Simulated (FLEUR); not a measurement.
# CuO (P4/mmm) in FLEUR: notebook

Runs on CuO. Level: r2SCAN. Tasks: band structure, equation of state.

Program: FLEUR MaX-R8.1 (later development tree). These are calculated values, not measurements. Logs are shortened: lines on timing, memory, paths and dates and some standing lists are left out, and cuts for length are marked.

## 1. The structure

Symmetry: P4/mmm, No. 123, tetragonal system. Conventional cell: a = 4.161 Å, b = 4.161 Å, c = 3.888 Å, α = 90.00°, β = 90.00°, γ = 90.00°. Cu (site symmetry mmm) is surrounded by 4 O at 1.94 to 2.08 Å. Cu (site symmetry 4/mmm) is surrounded by 6 O at 1.94 to 2.08 Å. O (site symmetry 4/mmm) has 6 Cu at 1.94 to 2.08 Å as nearest neighbours. O (site symmetry mmm) is surrounded by 4 Cu at 1.94 to 2.08 Å.

Measurements of this composition are mostly on another form, of space group No. 15.

## 2. Band structure, r2SCAN

inp.xml reads:

```xml
<?xml version="1.0" encoding="UTF-8" standalone="no"?>
<fleurInput fleurInputVersion="0.39">
   <comment>
      CuO                                                                                                 
   </comment>
   <calculationSetup>
      <cutoffs Kmax="5.08" Gmax="15.7" GmaxXC="15.7" numbands="0"/>
      <scfLoop itmax="80" minDistance="0.0001" maxIterBroyd="30" imix="Anderson" alpha="0.05" precondParam="0.0" spinf="2.0" sdNocoIR="T"/>
      <coreElectrons ctail="F" frcor="F" kcrel="0" coretail_lmax="0"/>
      <xcFunctional name="LibXC" relativisticCorrections="F">
         <LibXCName exchange="mgga_x_r2scan" correlation="mgga_c_r2scan"/>
         <AuxGGA exchange="117" correlation="130"/>
      </xcFunctional>
      <magnetism jspins="1"/>
      <soc l_soc="F" theta="0.0" phi="0.0" spav="F"/>
      <expertModes spex="0" secvar="F"/>
      <geometryOptimization l_f="F" forcealpha="1.0" forcemix="BFGS" epsdisp="0.00001" epsforce="0.00001"/>
      <ldaU l_linMix="F" mixParam="0.05" spinf="1.0"/>
   </calculationSetup>
   <cell>
      <bzIntegration valenceElectrons="75.0" mode="hist" fermiSmearingEnergy="0.00183747">
         <kPointListSelection listName="default-1"/>
         <!-- k-points included here -->
         <xi:include xmlns:xi="http://www.w3.org/2001/XInclude" href="kpts.xml"> </xi:include>
[... 45 lines left out ...]
         <relPos label="                   2">.0000000000 1.000/2.000 1.000/2.000</relPos>
         <force calculate="T" relaxXYZ="TTT"/>
      </atomGroup>
      <atomGroup species="Copper (Cu)">
         <relPos label="                   3">.0000000000 .0000000000 .0000000000</relPos>
         <force calculate="T" relaxXYZ="TTT"/>
      </atomGroup>
      <atomGroup species="Oxygen (O)">
         <relPos label="                   4">.0000000000 .0000000000 1.000/2.000</relPos>
         <force calculate="T" relaxXYZ="TTT"/>
      </atomGroup>
      <atomGroup species="Oxygen (O)">
         <relPos label="                   5">1.000/2.000 .0000000000 .0000000000</relPos>
         <relPos label="                   6">.0000000000 1.000/2.000 .0000000000</relPos>
         <force calculate="T" relaxXYZ="TTT"/>
      </atomGroup>
   </atomGroups>
   <output dos="F" band="F" slice="F">
      <checks vchk="F" cdinf="F"/>
      <bandDOS minEnergy="-.5*Htr" maxEnergy="0.5*Htr" sigma="0.015" storeEVData="T"/>
      <vacuumDOS vacdos="F" integ="F" star="F" nstars="0" locx1="0.0" locy1="0.0" locx2="0.0" locy2="0.0" nstm="0" tworkf="0.0"/>
      <unfoldingBand unfoldBand="F" supercellX="1" supercellY="1" supercellZ="1"/>
      <plotting iplot="0" polar="F">
         <plot TwoD="T" vec1="  1.0  0.0  0.0" vec2="  0.0  1.0  0.0" vec3="  0.0  0.0  1.0" zero="  0.0  0.0  0.0" file="plot"/>
      </plotting>
      <chargeDensitySlicing numkpt="0" minEigenval="0.0" maxEigenval="0.0" nnne="0" pallst="F"/>
      <specialOutput eonly="F"/>
      <moessbauerParams electricFieldGradient="T" isomerShift="T" coreHyperfine="T" valenceHyperfine="T"/>
      <magneticCircularDichroism mcd="F" energyLo="-10.0" energyUp="0.0"/>
   </output>
  <!-- We include the file relax.xml here to enable relaxations (see documentation) -->
  <xi:include xmlns:xi="http://www.w3.org/2001/XInclude" href="relax.xml"> <xi:fallback/> </xi:include>
</fleurInput>
```

crystal.txt reads:

```
CuO
&input cartesian=F /
4.1609370000  0.0000000000  0.0000000000
0.0000000000  4.1609370000  0.0000000000
0.0000000000  0.0000000000  3.8876430000
1.8897261246
1.0 1.0 1.0

6
29 0.5000000000  0.0000000000  0.5000000000
29 0.0000000000  0.5000000000  0.5000000000
29 0.0000000000  0.0000000000  0.0000000000
8 0.0000000000  0.0000000000  0.5000000000
8 0.5000000000  0.0000000000  0.0000000000
8 0.0000000000  0.5000000000  0.0000000000

&kpt div1=7 div2=7 div3=7 gamma=T /
```

inp.xml (bands) reads:

```
<?xml version="1.0" encoding="UTF-8" standalone="no"?>
<fleurInput fleurInputVersion="0.39">
   <comment>
      CuO                                                                                                 
   </comment>
   <calculationSetup>
      <cutoffs Kmax="5.08" Gmax="15.7" GmaxXC="15.7" numbands="0"/>
      <scfLoop itmax="80" minDistance="0.0001" maxIterBroyd="30" imix="Anderson" alpha="0.05" precondParam="0.0" spinf="2.0" sdNocoIR="T"/>
      <coreElectrons ctail="F" frcor="F" kcrel="0" coretail_lmax="0"/>
      <xcFunctional name="LibXC" relativisticCorrections="F">
         <LibXCName exchange="mgga_x_r2scan" correlation="mgga_c_r2scan"/>
         <AuxGGA exchange="117" correlation="130"/>
      </xcFunctional>
      <magnetism jspins="1"/>
      <soc l_soc="F" theta="0.0" phi="0.0" spav="F"/>
      <expertModes spex="0" secvar="F"/>
      <geometryOptimization l_f="F" forcealpha="1.0" forcemix="BFGS" epsdisp="0.00001" epsforce="0.00001"/>
      <ldaU l_linMix="F" mixParam="0.05" spinf="1.0"/>
   </calculationSetup>
   <cell>
      <bzIntegration valenceElectrons="75.0" mode="hist" fermiSmearingEnergy="0.00183747">
         <kPointListSelection listName="path-1"/>
         <!-- k-points included here -->
         <xi:include xmlns:xi="http://www.w3.org/2001/XInclude" href="kpts.xml"> </xi:include>
[... 44 lines left out ...]
         <relPos label="                   1">1.000/2.000 .0000000000 1.000/2.000</relPos>
         <relPos label="                   2">.0000000000 1.000/2.000 1.000/2.000</relPos>
         <force calculate="T" relaxXYZ="TTT"/>
      </atomGroup>
      <atomGroup species="Copper (Cu)">
         <relPos label="                   3">.0000000000 .0000000000 .0000000000</relPos>
         <force calculate="T" relaxXYZ="TTT"/>
      </atomGroup>
      <atomGroup species="Oxygen (O)">
         <relPos label="                   4">.0000000000 .0000000000 1.000/2.000</relPos>
         <force calculate="T" relaxXYZ="TTT"/>
      </atomGroup>
      <atomGroup species="Oxygen (O)">
         <relPos label="                   5">1.000/2.000 .0000000000 .0000000000</relPos>
         <relPos label="                   6">.0000000000 1.000/2.000 .0000000000</relPos>
         <force calculate="T" relaxXYZ="TTT"/>
      </atomGroup>
   </atomGroups>
   <output dos="F" band="T" slice="F">
      <checks vchk="F" cdinf="F"/>
      <bandDOS minEnergy="-.5*Htr" maxEnergy="0.5*Htr" sigma="0.015" storeEVData="T"/>
      <vacuumDOS vacdos="F" integ="F" star="F" nstars="0" locx1="0.0" locy1="0.0" locx2="0.0" locy2="0.0" nstm="0" tworkf="0.0"/>
      <unfoldingBand unfoldBand="F" supercellX="1" supercellY="1" supercellZ="1"/>
      <plotting iplot="0" polar="F">
         <plot TwoD="T" vec1="  1.0  0.0  0.0" vec2="  0.0  1.0  0.0" vec3="  0.0  0.0  1.0" zero="  0.0  0.0  0.0" file="plot"/>
      </plotting>
      <chargeDensitySlicing numkpt="0" minEigenval="0.0" maxEigenval="0.0" nnne="0" pallst="F"/>
      <specialOutput eonly="F"/>
      <moessbauerParams electricFieldGradient="T" isomerShift="T" coreHyperfine="T" valenceHyperfine="T"/>
      <magneticCircularDichroism mcd="F" energyLo="-10.0" energyUp="0.0"/>
   </output>
  <!-- We include the file relax.xml here to enable relaxations (see documentation) -->
  <xi:include xmlns:xi="http://www.w3.org/2001/XInclude" href="relax.xml"> <xi:fallback/> </xi:include>
</fleurInput>
```

Potentials or basis: all-electron, FLAPW.

The run is started by

```sh
> inpgen -f crystal.txt -profile fastHighL
> # inp.xml edited to the form shown
> fleur_MPI
> fleur_MPI   # second run, on inp.xml (bands)
```

The log of the run:

```text
Welcome to FLEUR        (www.flapw.de)
      MaX-Release 8.1          (www.max-centre.eu)
 func_ids         498         497         498         497
 MetaGGA potential functional detected - V_tau will be computed
 Auxiliary Potential for radial basis: exchange=         117  correlation=         130
The functional 'Re-regularized SCAN exchange by Furness et al' is an exchange functional, it belongs to the 'MGGA' family and is defined in the reference(s):
[1] J. W. Furness, A. D. Kaplan, J. Ning, J. P. Perdew, and J. Sun.,  J. Phys. Chem. Lett. 11, 8208-8215 (2020)
[2] J. W. Furness, A. D. Kaplan, J. Ning, J. P. Perdew, and J. Sun.,  J. Phys. Chem. Lett. 11, 9248-9248 (2020)
The functional 'Re-regularized SCAN correlation by Furness et al' is a correlation functional, it belongs to the 'MGGA' family and is defined in the reference(s):
[1] J. W. Furness, A. D. Kaplan, J. Ning, J. P. Perdew, and J. Sun.,  J. Phys. Chem. Lett. 11, 8208-8215 (2020)
[2] J. W. Furness, A. D. Kaplan, J. Ning, J. P. Perdew, and J. Sun.,  J. Phys. Chem. Lett. 11, 9248-9248 (2020)
 Using same functional for VXC and EXC

 ========== k-point set info ==========
 Selected k-point list: default-1
 k-point list type: mesh
 7 x 7 x 7
 Number of k points: 40

 ------------Calculation Setup---------------------------
 Number of MPI-tasks      :            1
 Number of PE/node        :            1
 Number of OMP-threads    :            1
 Most efficient MPI parallelization for:
           1           2           4           5           8          10          20          40
 Additional eigenvalue parallelization possible
 Number of basis functions:         1228
 Approximate size of matrices (H+S) per k-point:         0.022 GB
 --------------------------------------------------------
The functional 'Hammer, Hansen, and Norskov' is an exchange functional, it belongs to the 'GGA' family and is defined in the reference(s):
[1] B. Hammer, L. B. Hansen, and J. K. Nørskov.,  Phys. Rev. B 59, 7413 (1999)
The functional 'Perdew, Burke & Ernzerhof' is a correlation functional, it belongs to the 'GGA' family and is defined in the reference(s):
[1] J. P. Perdew, K. Burke, and M. Ernzerhof.,  Phys. Rev. Lett. 77, 3865 (1996)
[2] J. P. Perdew, K. Burke, and M. Ernzerhof.,  Phys. Rev. Lett. 78, 1396 (1997)
 Using same functional for VXC and EXC
 Using auxiliary GGA potential for the first iteration of MetaGGA calculation.
 Reset of history
 Reset of history
 Iteration:     1   Distance:      48.91666591 me/bohr^3
The functional 'Hammer, Hansen, and Norskov' is an exchange functional, it belongs to the 'GGA' family and is defined in the reference(s):
[1] B. Hammer, L. B. Hansen, and J. K. Nørskov.,  Phys. Rev. B 59, 7413 (1999)
The functional 'Perdew, Burke & Ernzerhof' is a correlation functional, it belongs to the 'GGA' family and is defined in the reference(s):
[1] J. P. Perdew, K. Burke, and M. Ernzerhof.,  Phys. Rev. Lett. 77, 3865 (1996)
[2] J. P. Perdew, K. Burke, and M. Ernzerhof.,  Phys. Rev. Lett. 78, 1396 (1997)
 Using same functional for VXC and EXC
 Iteration:     2   Distance:      37.83449508 me/bohr^3
The functional 'Hammer, Hansen, and Norskov' is an exchange functional, it belongs to the 'GGA' family and is defined in the reference(s):
[1] B. Hammer, L. B. Hansen, and J. K. Nørskov.,  Phys. Rev. B 59, 7413 (1999)
The functional 'Perdew, Burke & Ernzerhof' is a correlation functional, it belongs to the 'GGA' family and is defined in the reference(s):
[1] J. P. Perdew, K. Burke, and M. Ernzerhof.,  Phys. Rev. Lett. 77, 3865 (1996)
[2] J. P. Perdew, K. Burke, and M. Ernzerhof.,  Phys. Rev. Lett. 78, 1396 (1997)
 Using same functional for VXC and EXC
 Iteration:     3   Distance:      31.97834464 me/bohr^3
The functional 'Hammer, Hansen, and Norskov' is an exchange functional, it belongs to the 'GGA' family and is defined in the reference(s):
[1] B. Hammer, L. B. Hansen, and J. K. Nørskov.,  Phys. Rev. B 59, 7413 (1999)
The functional 'Perdew, Burke & Ernzerhof' is a correlation functional, it belongs to the 'GGA' family and is defined in the reference(s):
[1] J. P. Perdew, K. Burke, and M. Ernzerhof.,  Phys. Rev. Lett. 77, 3865 (1996)
[2] J. P. Perdew, K. Burke, and M. Ernzerhof.,  Phys. Rev. Lett. 78, 1396 (1997)
 Using same functional for VXC and EXC
 Iteration:     4   Distance:      19.68638030 me/bohr^3
The functional 'Hammer, Hansen, and Norskov' is an exchange functional, it belongs to the 'GGA' family and is defined in the reference(s):
[1] B. Hammer, L. B. Hansen, and J. K. Nørskov.,  Phys. Rev. B 59, 7413 (1999)
The functional 'Perdew, Burke & Ernzerhof' is a correlation functional, it belongs to the 'GGA' family and is defined in the reference(s):
[1] J. P. Perdew, K. Burke, and M. Ernzerhof.,  Phys. Rev. Lett. 77, 3865 (1996)
[2] J. P. Perdew, K. Burke, and M. Ernzerhof.,  Phys. Rev. Lett. 78, 1396 (1997)
 Using same functional for VXC and EXC
 Iteration:     5   Distance:      17.34501135 me/bohr^3
The functional 'Hammer, Hansen, and Norskov' is an exchange functional, it belongs to the 'GGA' family and is defined in the reference(s):
[1] B. Hammer, L. B. Hansen, and J. K. Nørskov.,  Phys. Rev. B 59, 7413 (1999)
The functional 'Perdew, Burke & Ernzerhof' is a correlation functional, it belongs to the 'GGA' family and is defined in the reference(s):
[1] J. P. Perdew, K. Burke, and M. Ernzerhof.,  Phys. Rev. Lett. 77, 3865 (1996)
[2] J. P. Perdew, K. Burke, and M. Ernzerhof.,  Phys. Rev. Lett. 78, 1396 (1997)
 Using same functional for VXC and EXC
 Iteration:     6   Distance:       8.28044575 me/bohr^3
The functional 'Hammer, Hansen, and Norskov' is an exchange functional, it belongs to the 'GGA' family and is defined in the reference(s):
[1] B. Hammer, L. B. Hansen, and J. K. Nørskov.,  Phys. Rev. B 59, 7413 (1999)
The functional 'Perdew, Burke & Ernzerhof' is a correlation functional, it belongs to the 'GGA' family and is defined in the reference(s):
[1] J. P. Perdew, K. Burke, and M. Ernzerhof.,  Phys. Rev. Lett. 77, 3865 (1996)
[2] J. P. Perdew, K. Burke, and M. Ernzerhof.,  Phys. Rev. Lett. 78, 1396 (1997)
 Using same functional for VXC and EXC
[... 68 lines left out ...]
[2] J. P. Perdew, K. Burke, and M. Ernzerhof.,  Phys. Rev. Lett. 78, 1396 (1997)
 Using same functional for VXC and EXC
 Iteration:    17   Distance:       0.00506719 me/bohr^3
The functional 'Hammer, Hansen, and Norskov' is an exchange functional, it belongs to the 'GGA' family and is defined in the reference(s):
[1] B. Hammer, L. B. Hansen, and J. K. Nørskov.,  Phys. Rev. B 59, 7413 (1999)
The functional 'Perdew, Burke & Ernzerhof' is a correlation functional, it belongs to the 'GGA' family and is defined in the reference(s):
[1] J. P. Perdew, K. Burke, and M. Ernzerhof.,  Phys. Rev. Lett. 77, 3865 (1996)
[2] J. P. Perdew, K. Burke, and M. Ernzerhof.,  Phys. Rev. Lett. 78, 1396 (1997)
 Using same functional for VXC and EXC
 Iteration:    18   Distance:       0.00453802 me/bohr^3
The functional 'Hammer, Hansen, and Norskov' is an exchange functional, it belongs to the 'GGA' family and is defined in the reference(s):
[1] B. Hammer, L. B. Hansen, and J. K. Nørskov.,  Phys. Rev. B 59, 7413 (1999)
The functional 'Perdew, Burke & Ernzerhof' is a correlation functional, it belongs to the 'GGA' family and is defined in the reference(s):
[1] J. P. Perdew, K. Burke, and M. Ernzerhof.,  Phys. Rev. Lett. 77, 3865 (1996)
[2] J. P. Perdew, K. Burke, and M. Ernzerhof.,  Phys. Rev. Lett. 78, 1396 (1997)
 Using same functional for VXC and EXC
 Iteration:    19   Distance:       0.00087705 me/bohr^3
The functional 'Hammer, Hansen, and Norskov' is an exchange functional, it belongs to the 'GGA' family and is defined in the reference(s):
[1] B. Hammer, L. B. Hansen, and J. K. Nørskov.,  Phys. Rev. B 59, 7413 (1999)
The functional 'Perdew, Burke & Ernzerhof' is a correlation functional, it belongs to the 'GGA' family and is defined in the reference(s):
[1] J. P. Perdew, K. Burke, and M. Ernzerhof.,  Phys. Rev. Lett. 77, 3865 (1996)
[2] J. P. Perdew, K. Burke, and M. Ernzerhof.,  Phys. Rev. Lett. 78, 1396 (1997)
 Using same functional for VXC and EXC
 Iteration:    20   Distance:       0.00088015 me/bohr^3
The functional 'Hammer, Hansen, and Norskov' is an exchange functional, it belongs to the 'GGA' family and is defined in the reference(s):
[1] B. Hammer, L. B. Hansen, and J. K. Nørskov.,  Phys. Rev. B 59, 7413 (1999)
The functional 'Perdew, Burke & Ernzerhof' is a correlation functional, it belongs to the 'GGA' family and is defined in the reference(s):
[1] J. P. Perdew, K. Burke, and M. Ernzerhof.,  Phys. Rev. Lett. 77, 3865 (1996)
[2] J. P. Perdew, K. Burke, and M. Ernzerhof.,  Phys. Rev. Lett. 78, 1396 (1997)
 Using same functional for VXC and EXC
 Iteration:    21   Distance:       0.00008540 me/bohr^3

 ********************************************************************
 Run finished successfully
 Stop message:
   all done
 ********************************************************************
```

It took 12 min on 1 thread of Arm Neoverse V2, shared host; peak memory 0.15 GiB.

Results:

```yaml
Free_energy: -141262.6937 eV
Band_gap_along_the_path: none (metal or under the smearing width)
Valence_electrons_inside_the_program's_atomic_spheres: Cu 17.13, 17.08; O 4.74, 4.69 (radii Cu 1.93, O 1.47 bohr)
```

Levels at the corners of the path, in eV from the Fermi level:
```csv
point,band 35,band 36,band 37,band 38,band 39,band 40,band 41,band 42
Γ,-1.66,-1.60,-1.60,-1.44,-1.35,1.62,6.70,8.15
X,-1.69,-1.46,-1.20,-0.68,-0.60,4.24,4.31,9.01
M,-1.43,-0.91,-0.47,-0.47,1.00,3.85,6.77,6.77
Γ,-1.66,-1.60,-1.60,-1.44,-1.35,1.62,6.70,8.15
Z,-1.12,-0.71,-0.31,-0.31,0.07,5.45,7.23,8.15
R,-0.72,-0.58,-0.23,1.20,1.31,4.94,7.02,7.98
A,0.05,1.24,1.25,1.36,1.36,2.18,7.58,8.98
Z,-1.12,-0.71,-0.31,-0.31,0.07,5.45,7.23,8.15
X,-1.69,-1.46,-1.20,-0.68,-0.60,4.24,4.31,9.01
R,-0.72,-0.58,-0.23,1.20,1.31,4.94,7.02,7.98
M,-1.43,-0.91,-0.47,-0.47,1.00,3.85,6.77,6.77
A,0.05,1.24,1.25,1.36,1.36,2.18,7.58,8.98
```

Core levels (eV from the Fermi level):
```csv
atom,levels
1 Cu,"1s1/2 -8846.6, 2s1/2 -1059.1, 2p1/2 -927.1, 2p3/2 -906.6"
2 Cu,"1s1/2 -8846.6, 2s1/2 -1059.1, 2p1/2 -927.1, 2p3/2 -906.6"
3 Cu,"1s1/2 -8847.2, 2s1/2 -1059.8, 2p1/2 -927.8, 2p3/2 -907.3"
4 O,1s1/2 -507.1
5 O,1s1/2 -505.6
6 O,1s1/2 -505.6
```

Caveat: the meta-GGA is that of a development version, with a GGA for the radial functions and cores and without core tails; an odd number of electrons without spin polarisation forces a metal; a magnetic or distorted state may lie lower; the run has no spin polarisation; semilocal functionals often make such compounds metallic where correlation or magnetic order opens a gap, which also shifts bond lengths.

(Continued in part 2 of 2.)
